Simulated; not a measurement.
Crystal: CsSnI3.

```
Cs I Sn
1.0
     6.20570    0.00000    0.00000
     0.00000    6.20570    0.00000
     0.00000    0.00000    6.20570
Cs I Sn
1 3 1
Direct
  0.00000 0.00000 0.00000
  0.50000 0.50000 0.00000
  0.50000 0.00000 0.50000
  0.00000 0.50000 0.50000
  0.50000 0.50000 0.50000
```

Base run:

* Program: an electronic-structure code
* Functional: PBE
* Potentials or basis: all-electron LAPW, scalar-relativistic
* Cutoff: 174 eV
* Density cutoff: 696 eV
* Basis error allowed: 0.002 eV/atom
* k mesh: 5 × 5 × 5
* Occupations: fermi-dirac, width 0.05 eV
* Spin: no spin polarisation

Its results: pressure 0.5 GPa.

Q: The run is repeated on the same cell with these changes: functional from PBE to r2SCAN. What comes out?

A: Pressure 0.0 GPa.

Caveats: the cell was measured hot, at 500 K.

Not every run made on this cell is shown here.

Time and hardware: of two timed runs behind this (inputs of 5 atoms), the shorter took 8.4 s of wall time and the longer 10 s, on 4 threads of Intel Xeon 6975P-C (Granite Rapids). The hosts were shared, so the times are rough. The program was a development build.
